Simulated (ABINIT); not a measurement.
Runs of ABINIT 10.8.3 (patched build) on LaP. Symmetry: Fm-3m, No. 225, cubic system. The conventional cell has a = 6.025 Å, b = 6.025 Å, c = 6.025 Å, α = 90.00°, β = 90.00°, γ = 90.00°. La (site symmetry m-3m) has 6 P at 3.01 Å as nearest neighbours. P (site symmetry m-3m) has 6 La at 3.01 Å as nearest neighbours. 

```tsv
task	level	potentials or basis	k mesh	cutoff (eV)	fine-grid cutoff	mesh quality	gap on the mesh (eV)	pressure (GPa)
single point	r2SCAN	JTH PAW PBE v2.0	6 × 6 × 6	816	1414.99 eV	not flagged	(b)	2.1
single point	r2SCAN	JTH PAW PBE v2.0	3 × 3 × 3	816	1414.99 eV	coarse	-	(a)
band structure	LDA	JTH PAW LDA v2.0	8 × 8 × 8	680	1278.94 eV	not flagged	none	-3.1
single point	LDA	JTH PAW LDA v2.0	6 × 6 × 6	680	1278.94 eV	not flagged	none	-3.0
```

Alike in all rows: no spin polarisation; cell as given; smearing fermi-dirac 0.05 eV.

Estimate the missing entries.

(a) 3.3; (b) 0.03.

Caveats: some runs use coarse meshes; the PAW data sets were made with another functional, which shifts forces and pressure a little (some runs); spin-orbit coupling is left out, which moves the levels of the heavy elements (some runs).

A k mesh can miss the band edges, and the runs leave out spin-orbit coupling on La.

A gap of «none» marks a metal or a gap under the smearing width.

Runs at the PBE level aren't shown here.

Wall times with 2 atoms in the input: LDA single point, 21 s; r2SCAN single point (2 runs), 31 to 72 s each; LDA band structure, 2.4 min. They ran on one thread of Arm Neoverse V1. Launch command: `abinit run.abi > log 2>&1`. The times give a sense of scale, and aren't a controlled comparison. The hosts were shared with other jobs, which can slow a run.
